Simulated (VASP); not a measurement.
# HgS: relaxation of cell and atoms with PBEsol

The system is HgS.

```
CELL_PARAMETERS angstrom
0.00000 2.53413 2.53413
2.53413 0.00000 2.53413
2.53413 2.53413 0.00000
ATOMIC_POSITIONS crystal
Hg 0.00000 0.00000 0.00000
S 0.50000 0.50000 0.50000
```

Measurements of this composition are mostly on another form, of space group No. 152.

```yaml
Program: VASP 6.6.1
Task: relaxation of cell and atoms
Functional: PBEsol
Potentials_or_basis: VASP PAW PBE potentials, release 64 (Hg, S)
Cutoff: 600 eV
k_mesh: 14 × 14 × 14
Occupations: fermi-dirac, width 0.1 eV
Spin: no spin polarisation
Target_pressure: 30.1 GPa
Dipole_correction: no
Further_INCAR_settings: ALGO = Normal; EDIFF = 1e-07; IBRION = 2; EDIFFG = -0.002; NSW = 80; ISIF = 3
Target_pressure: 30.1 GPa
```

```json
{"Relaxed volume": "16.47 Å³/atom", "Relaxed cell": "a = 3.598 Å, b = 3.598 Å, c = 3.598 Å, α = 60.00°, β = 60.00°, γ = 60.00°", "Space group after relaxing (to 0.05 Å)": "Fm-3m (No. 225)", "Energy change on relaxing (the enthalpy is what falls)": "-38.5 meV/atom", "Ionic steps": "14", "Pressure after relaxing": "30.1 GPa", "Band gap on the k mesh": "none (metal or under the smearing width)"}
```

Step by step:
| step | energy change (eV) | largest force (eV/Å) | pressure (GPa) | volume (Å³) |
| --- | --- | --- | --- | --- |
| 1 | 0.0000 | 0.0000 | 32.76 | 32.55 |
| 2 | -0.2299 | 0.0000 | 24.63 | 33.84 |
| 3 | -0.0779 | 0.0000 | 30.07 | 32.94 |
| 4 | -0.0764 | 0.0000 | 30.14 | 32.94 |
| 5 | -0.0764 | 0.0000 | 30.13 | 32.94 |
| 6 | -0.0765 | 0.0000 | 30.14 | 32.94 |
| 7 | -0.0765 | 0.0000 | 30.13 | 32.94 |
| 8 | -0.0765 | 0.0000 | 30.13 | 32.94 |
| 9 | -0.0765 | 0.0000 | 30.13 | 32.94 |
| 10 | -0.0766 | 0.0000 | 30.13 | 32.94 |
| 11 | -0.0766 | 0.0000 | 30.13 | 32.94 |
| 12 | -0.0766 | 0.0000 | 30.13 | 32.94 |
| 13 | -0.0767 | 0.0000 | 30.13 | 32.94 |
| 14 | -0.0769 | 0.0000 | 30.11 | 32.94 |

Final structure:
```cif
data_structure
_symmetry_space_group_name_H-M 'P 1'
_symmetry_Int_Tables_number 1
_cell_length_a 3.5981
_cell_length_b 3.5981
_cell_length_c 3.5981
_cell_angle_alpha 60.000
_cell_angle_beta 60.000
_cell_angle_gamma 60.000
_cell_volume 32.94
loop_
_atom_site_label
_atom_site_type_symbol
_atom_site_fract_x
_atom_site_fract_y
_atom_site_fract_z
_atom_site_occupancy
Hg1 Hg 0.00000 0.00000 0.00000 1
S1 S 0.50000 0.50000 0.50000 1
```

Levels at points of the mesh, in eV from the Fermi level:
```csv
k point,band 6,band 7,band 8,band 9,band 10,band 11,band 12,band 13
"(0.00, 0.00, 0.00)",-7.61,-2.18,-2.18,-2.18,0.13,9.60,9.60,9.60
"(0.50, 0.00, 0.00)",-6.95,-5.89,0.36,0.36,2.31,4.90,4.90,6.80
"(0.50, 0.50, 0.00)",-6.74,-5.48,-4.03,-4.03,-2.14,6.29,10.40,12.30
```

Wall time 2.9 min on 1 thread of Intel(R) Xeon(R) 6975P-C (Granite Rapids) (shared host), peak memory 0.23 GiB.

Caveat: the cell is relaxed towards a set pressure, so the enthalpy falls and the energy may rise; the PAW data sets were made with another functional, which shifts forces and pressure a little. The run has no spin-orbit coupling, so splittings on Hg are missing.
